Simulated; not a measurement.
**Si under changes of volume**

One of the cells (20.165 Å³/atom); the others are scaled copies at fixed shape and fractional positions:

```
Si
1.0
     0.00000    2.72185    2.72185
     2.72185    0.00000    2.72185
     2.72185    2.72185    0.00000
Si
2
Cartesian
  2.7219 2.7219 2.7219
  4.0828 4.0828 4.0828
```

* Program: an electronic-structure code
* Functional: r2SCAN
* Dispersion: D3(BJ)
* Potentials or basis: built-in PAW
* Cutoff: 500 eV (not typed: the program's choice for these potentials)
* k mesh: 8 × 8 × 8
* Occupations: fermi-dirac, width 0.05 eV
* Spin: no spin polarisation

```tsv
volume (Å³/atom)	energy over the lowest point (meV/atom)	pressure (GPa)	gap on the mesh (eV)
18.955	?	?	?
19.358	5.16	3.2	0.74
19.761	0.00	1.0	0.78
20.165	0.09	-1.0	0.81
20.568	4.88	-2.8	0.84
20.971	13.86	-4.3	0.87
21.375	26.56	-5.7	0.90
```

Problem. What does the run at 18.955 Å³/atom give?

Solution. Energy over the lowest point 16.18 meV/atom; pressure 5.6 GPa; gap on the mesh 0.71 eV.

Worked out: A Birch-Murnaghan fit of order 3 (a polynomial in V^(-2/3)) to the other rows has its minimum at 19.95 Å³/atom with B0 = V·E''(V) = 98 GPa and B' = 4.8. It gives 16.25 meV/atom at 18.955 Å³/atom, against the run's 16.18, and -dE/dV = 5.7 GPa, against 5.6. A straight line through the other rows of the gap, of slope 1.59 eV per unit of ln V, extrapolates to 0.71 eV, against the run's 0.71.

Energies are extrapolated to zero smearing.

Caveats: the PAW data sets come from PBE, with cores solved anew for the run's functional, which leaves a small shift of forces and pressure; the dispersion damping was fitted for another functional or another form of the correction.

A mesh can miss the band edges.

Timing: 7 timed runs behind this (r2SCAN+D3(BJ) single point; inputs of 2 atoms) took 0.47 to 0.58 s of wall time each (median 0.49 s), on 2 threads of AMD EPYC 9B45 (Zen 5). Launch command: `dft run input.yaml --threads 2 --pin off --max-ram 5120MiB --backend cpu --events-out ev --progress --plain --runs-dir out`. The hosts were shared, and the program was a development build.
